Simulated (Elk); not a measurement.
**ZrRu: equation of state with PBE**

The system is ZrRu.

```
Ru Zr
1.0
     3.25300    0.00000    0.00000
     0.00000    3.25300    0.00000
     0.00000    0.00000    3.25300
Ru Zr
1 1
Direct
  0.00000 0.00000 0.00000
  0.50000 0.50000 0.50000
```

- Program: Elk 11.2.3 (patched build)
- Task: equation of state
- Functional: PBE
- Potentials or basis: APW+lo converged
- rgkmax: 10
- k mesh: 8 × 8 × 8
- Occupations: fermi-dirac, width 0.05 eV
- Spin: no spin polarisation
- Muffin-tin radii: Zr 2.49, Ru 2.49 bohr
- gmaxvr: 20
- lmaxapw: 10
- lmaxo: 8
- nrmtscf: 1.5
- nxlo: 2
- lorbcnd: yes
- nempty: 8
- epspot: 1e-06
- epsengy: 1e-05
- maxscl: 120
- tforce: yes

```json
{
 "Equilibrium volume": "17.45 Å³/atom",
 "Bulk modulus": "182 GPa",
 "Pressure derivative of the bulk modulus": "4.3"
}
```

Energy against volume, from the lowest point:
| volume (Å³/atom) | energy (meV/atom) |
| --- | --- |
| 16.179 | 59.51 |
| 16.523 | 30.31 |
| 16.867 | 11.28 |
| 17.212 | 1.50 |
| 17.556 | 0.00 |
| 17.900 | 5.99 |
| 18.244 | 18.62 |

All runs of the series together: 2.6 min on 4 threads of Arm Neoverse V1, on a shared host.

PBE usually gives volumes a little too large and moduli too small. Zero-point motion and thermal expansion aren't in these numbers.
